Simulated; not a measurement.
How far is PAW off for RbCl?

```xyz
2
Lattice="0.0655 3.3067 3.3067 3.3067 0.0655 3.3067 3.3067 3.3067 0.0655" Properties=species:S:1:pos:R:3 pbc="T T T"
Rb    0.0000    0.0000    0.0000
Cl    3.3395    3.3395    3.3395
```

Atoms are numbered in the order listed.

The conventional cell has a = 4.584 Å, b = 4.584 Å, c = 11.568 Å, α = 90.00°, β = 90.00°, γ = 120.00°. Rb (atom 1) is surrounded by 6 Cl at 3.27 Å. Cl (atom 2) is surrounded by 6 Rb at 3.27 Å.

The cell is COD entry 8103714, as deposited and not checked against the literature; nothing was relaxed. It differs from other determinations. The listed cell was then made from it by scaling, straining or moving an atom.

Levels of theory: DFT, PBEsol, PAW with the program's default frozen-core files, scalar-relativistic; DFT, PBEsol, all-electron PAW with datasets made for the crystal, scalar-relativistic; DFT, PBEsol, all-electron LAPW, scalar-relativistic.

For PAW: a Γ-centred 7×7×7 k mesh, Fermi–Dirac smearing of 0.02 eV, cutoff 420 eV, no spin polarisation; the PAW files were made with PBE, and the program remakes their frozen cores for this functional. The crystal-made all-electron datasets (AE datasets) take a cutoff of 220 eV at this cell. LAPW targets a basis error of 1 meV/atom. The runs share mesh, smearing and spin set-up. Plane-wave (PAW) pressures include the program's estimate of the Pulay term.

Stress and pressure are positive in compression.

The change that made this cell: equal xy, yz and zx engineering shear strains of +2 %.

Spin–orbit coupling is left out, which moves gradients at and beside heavy atoms by some per cent and at worst by a factor of two.

```tsv
quantity	PAW	AE datasets	LAPW
pressure (GPa)	-0.04	-0.04	-0.04
stress yz (GPa)	-0.11	-0.11	-0.11
stress xz (GPa)	-0.11	-0.11	-0.11
stress xy (GPa)	-0.11	-0.11	-0.11
band gap (eV)	4.874	4.874	4.874
field gradient Vzz at Rb1 (10²¹ V/m²)	-0.56	-0.55	–
field gradient Vzz at Cl2 (10²¹ V/m²)	0.23	0.23	–
```

Time and hardware: 3 timed runs behind this (inputs of 2 atoms) needed 3.2 to 9.6 s of wall time each, on one thread of Arm Neoverse V2. Launch command: `dft run input.yaml --threads 1 --pin off --max-ram 3072MiB --backend cpu --events-out ev --progress --plain --runs-dir out`. The hosts were shared, and the program was a development build.
